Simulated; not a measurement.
# Ta$_{2}$CS$_{2}$: short molecular dynamics at 1200 K

Theory: DFT PBEsol, scalar-relativistic, plane waves, PAW. The runs took a 420 eV cutoff, a shifted (0.0, 0.0, 0.5 steps) 3×3×4 mesh and Fermi–Dirac smearing (0.1 eV). The mesh is coarse. Spin–orbit coupling is left out, which matters for the heavy elements here. No spin polarisation.

20 atoms, starting at 1.06 times the perfect crystal's volume (space group R-3m); Langevin thermostat at 1200 K (friction 0.02 fs⁻¹), fixed cell; 73 steps of 2 fs. The run is short and not equilibrated. The crystal has no gap, and so coarse a mesh can leave errors of tens of meV/atom and of a GPa or more.

First frame:

```
Ta C S
1.0
    -6.62519    0.00000    0.00000
    -3.31259    5.73758    0.00000
    -3.31259    1.91253   -8.84138
Ta C S
8 4 8
Direct
  0.11091 0.57671 0.16306
  0.11294 0.14202 0.14611
  0.63749 0.61837 0.12049
  0.68002 0.09630 0.11848
  0.89286 0.40615 0.82450
  0.90418 0.86982 0.87362
  0.33706 0.47356 0.85863
  0.39258 0.88805 0.85527
  0.52048 0.03408 0.97801
  0.53052 0.51723 0.97903
  0.99940 0.02500 0.00110
  0.02242 0.51465 0.98865
  0.28038 0.84181 0.66979
  0.29982 0.27951 0.68751
  0.81114 0.77301 0.66581
  0.76410 0.28879 0.68781
  0.69333 0.21126 0.30953
  0.69153 0.73318 0.31056
  0.26270 0.16834 0.32871
  0.22255 0.71955 0.30679
```

```yaml
Mean_temperature_over_the_second_half: 1372 K
Mean_pressure_over_the_second_half_kinetic_part_included: -0.8 GPa
Mean_potential_energy_above_the_perfect_crystal_relaxed_at_volume_ratio_1;_besides_heat_the_difference_comes_from_the_volume_6_%_larger;_the_free_energy_holds_the_electrons'_entropy: 162 meV/atom
Mean-square_drift_of_C_from_first_to_last_step_mean_shift_of_all_atoms_removed: 0.02 Å²
Mean-square_drift_of_S_from_first_to_last_step_mean_shift_of_all_atoms_removed: 0.11 Å²
Mean-square_drift_of_Ta_from_first_to_last_step_mean_shift_of_all_atoms_removed: 0.12 Å²
```

Pair distribution functions g(r), second half of the run, up to half the cell's height:

```
r (Å) C-Ta S-Ta
 1.85   0.0   0.0
 1.95   0.9   0.0
 2.05   4.6   0.0
 2.15  10.0   0.1
 2.25  12.3   0.7
 2.35   8.4   3.3
 2.45   2.6   4.8
 2.55   0.8   5.0
 2.65   0.2   1.5
 2.75   0.0   0.6
```

Along the run (potential energy from its first value; pressure with the kinetic part):

| t (fs) | T (K) | ΔE_pot (meV/atom) | P (GPa) |
| --- | --- | --- | --- |
| 0.0 | 1140 | 0.0 | -0.1 |
| 4.0 | 1231 | -8.1 | -0.3 |
| 8.0 | 1438 | -20.4 | -0.9 |
| 12.0 | 1303 | -14.8 | -1.4 |
| 16.0 | 1319 | 2.6 | -1.3 |
| 20.0 | 1307 | 19.8 | -1.4 |
| 24.0 | 1124 | 12.6 | -1.9 |
| 28.0 | 1088 | -19.4 | -2.7 |
| 32.0 | 1212 | -56.4 | -3.5 |
| 36.0 | 1528 | -85.2 | -3.8 |
| 40.0 | 1643 | -92.2 | -3.4 |
| 44.0 | 1714 | -75.5 | -2.5 |
| 48.0 | 1586 | -58.4 | -1.8 |
| 52.0 | 1562 | -62.8 | -1.6 |
| 56.0 | 1758 | -81.0 | -1.8 |
| 60.0 | 1512 | -91.6 | -2.0 |
| 64.0 | 1474 | -99.2 | -1.9 |
| 68.0 | 1279 | -101.1 | -1.7 |
| 72.0 | 1353 | -92.3 | -1.1 |
| 76.0 | 1302 | -76.8 | -0.3 |
| 80.0 | 1141 | -65.8 | 0.3 |
| 84.0 | 1054 | -69.7 | 0.2 |
| 88.0 | 1350 | -95.7 | -0.4 |
| 92.0 | 1607 | -129.2 | -1.1 |
| 96.0 | 1487 | -154.8 | -2.1 |
| 100.0 | 1394 | -163.3 | -2.7 |
| 104.0 | 1774 | -160.9 | -2.3 |
| 108.0 | 1713 | -154.7 | -2.1 |
| 112.0 | 1558 | -157.4 | -1.9 |
| 116.0 | 1385 | -162.2 | -1.7 |
| 120.0 | 1475 | -167.7 | -1.2 |
| 124.0 | 1519 | -174.1 | -0.8 |
| 128.0 | 1629 | -181.0 | -0.4 |
| 132.0 | 1498 | -174.9 | 0.1 |
| 136.0 | 1098 | -154.9 | 0.6 |
| 140.0 | 950 | -139.3 | 0.9 |
| 144.0 | 806 | -136.7 | 0.5 |

Cost: 1 run of about 32 core-minutes (earlier runs that led there not counted), on Intel Xeon 6975P-C (Granite Rapids) (shared hosts).